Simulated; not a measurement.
Two inputs for SiO2

Cell: a computed structure from the Materials Project (it need not be an observed phase) whose atoms were relaxed with PBE, the cell held.

```cif
data_SiO2
_symmetry_space_group_name_H-M 'P2_1'
_symmetry_Int_Tables_number 4
_cell_length_a 4.9308
_cell_length_b 8.1797
_cell_length_c 5.0051
_cell_angle_alpha 90.000
_cell_angle_beta 118.368
_cell_angle_gamma 90.000
loop_
_atom_site_label
_atom_site_type_symbol
_atom_site_symmetry_multiplicity
_atom_site_Wyckoff_symbol
_atom_site_fract_x
_atom_site_fract_y
_atom_site_fract_z
Si1 Si 2 a 0.5735 0.9380 0.3444
Si2 Si 2 a 0.7540 0.5634 0.3104
O5 O 2 a 0.4470 0.9437 0.5909
O6 O 2 a 0.6493 0.7507 0.3047
O7 O 2 a 0.1199 0.5503 0.5465
O8 O 2 a 0.6964 0.5089 0.9753
```

One atom of each set is listed.

Reference run. All values are calculated (DFT, PBE, plane waves and PAW (field gradients read without the response of the frozen cores, which leaves them typically 4 to 6 % off), scalar-relativistic, 420 eV cutoff, Γ-centred 5×3×5 k-points, Fermi–Dirac smearing 0.02 eV), not measured.

Q: The input is changed as follows: `scf.n_extra_bands`: not typed → 2; `kpoints.mp_grid.grid`: [5, 3, 5] → [3, 2, 3]; `scf.algorithm`: not typed → density_mixing. What happens to V_zz (10²¹ V/m²) and η?

A: 

```tsv
site	V_zz reference	η reference	V_zz changed	η changed
Si1	0.40	0.61	0.40	0.61
Si2	0.36	0.32	0.36	0.32
O5	9.51	0.26	9.51	0.26
O6	10.82	0.04	10.82	0.04
O7	9.87	0.19	9.87	0.19
O8	9.58	0.25	9.57	0.25
```

No V_zz moves by more than 0.01. In the changed run the k-mesh is coarser than the standard one, yet the gradients stay close to the reference.

Run times: of two timed runs behind this (inputs of 12 atoms), the shorter took 4.8 s of wall time and the longer 44 s, on one thread of Intel Xeon Platinum 8488C (Sapphire Rapids). Launch command: `dft run input.yaml --threads 1 --pin off --max-ram 3072MiB --backend cpu --events-out ev --progress --plain --runs-dir out`. The hosts were shared with other jobs. The program was a development build.
